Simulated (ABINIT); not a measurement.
Here is an ABINIT 10.8.3 (patched build) calculation.

run.abi

```
# Pseudopotentials
pp_dirpath "./"
pseudos "La.LDA_PW-JTH.xml, N.LDA_PW-JTH.xml"

# Structure
acell 3*1.0 Angstrom
rprim
     4.4584850000     0.0000000000     0.0000000000
     0.0000000000     4.4584850000     0.0000000000
     0.0000000000     0.0000000000     3.7561090000
ntypat 2
znucl 57 7
natom 4
typat 1 1 2 2
xred
     0.0000000000     0.5000000000     0.7385100000
     0.5000000000     0.0000000000     0.2614900000
     0.0000000000     0.0000000000     0.0000000000
     0.5000000000     0.5000000000     0.0000000000

# Plane-wave basis
ecut 22.0
pawecutdg 44.0

# k points
kptopt 1
ngkpt 4 4 5
nshiftk 1
shiftk 0.0 0.0 0.0

# Exchange and correlation
ixc 7

# Bands and occupations
nband 23
occopt 3
tsmear 0.05 eV

# SCF cycle
nstep 100
tolvrs 1.0e-9

# Output
iomode 3
prtwf 0
prteig 0
prtebands 0
enunit 1
prtden 1
prtvha 1
prtvclmb 1
prtpot 1
```

Potentials or basis: JTH PAW LDA v2.0.

Run with:

```sh
$ abinit run.abi > log 2>&1
```

(1) What does it give for the largest force?

(2) What does it give for the band gap on the k mesh?

Results:

(1) 0.166 eV/Å.

(2) 1.61 eV, indirect (least direct gap 1.88 eV).

Caveat: spin-orbit coupling is left out, which moves the levels of the heavy elements; an odd mesh through Γ misses points on the zone boundary, where band edges often lie.

The LDA single point behind this (4 atoms in its input) took 29 s on one thread of Intel Xeon 6975P-C (Granite Rapids). The host was shared with other jobs.
